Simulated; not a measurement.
**InTe**

```
In Te
1.0
     0.00000    2.88500    2.88500
     2.88500    0.00000    2.88500
     2.88500    2.88500    0.00000
In Te
1 1
Cartesian
  0.0000 0.0000 0.0000
  2.8850 2.8850 2.8850
```

Atom numbers follow the list: In1, Te2.

The conventional cell has a = 5.770 Å, b = 5.770 Å, c = 5.770 Å, α = 90.00°, β = 90.00°, γ = 90.00°. In (atom 1) is surrounded by 6 Te at 2.88 Å. Te (atom 2) has 6 In at 2.88 Å as nearest neighbours.

The geometry is COD entry 1537681, unchecked; take it as a test cell.

No spin–orbit coupling, which matters for the heavy atoms here.

Methods: DFT, PBE, all-electron LAPW, scalar-relativistic; DFT, PBE, PAW with the program's default frozen-core files, scalar-relativistic.

For LAPW: a Γ-centred 10×10×10 k mesh, Fermi–Dirac smearing of 0.03 eV, basis error target 0.5 meV/atom, no spin polarisation. PAW takes a cutoff of 420 eV at this cell. The runs share mesh, smearing and spin set-up. Values come from LAPW unless marked.

| Item | Value |
| --- | --- |
| Löwdin charges (with 0.06 e of the cell spilling out of the atomic basis, so their sizes and signs hang on that basis) | In1 -0.19, Te2 0.25 e |
| Volume per atom | 162.0 bohr³ |

Problem. Give the computed value. Bader charges (from the PAW run).

Solution. In1 +0.57, Te2 -0.57 e.

Problem. Predict this quantity. Band gap.

Solution. none: with an odd electron count and no spin polarisation the bands can't all be full, a metal in this set-up (spin order or a larger cell could open a gap).

Problem. Give the computed value. Pressure at this cell.

Solution. 197.2 kbar.

Problem. Predict this quantity. Density of states at the Fermi level (0.2 eV bin).

Solution. 0.97 states/eV per cell.

Timing: of two timed runs behind this (inputs of 2 atoms), the shorter needed 14 s of wall time and the longer 19 s, on one thread (processor not recorded). The program was a development build.
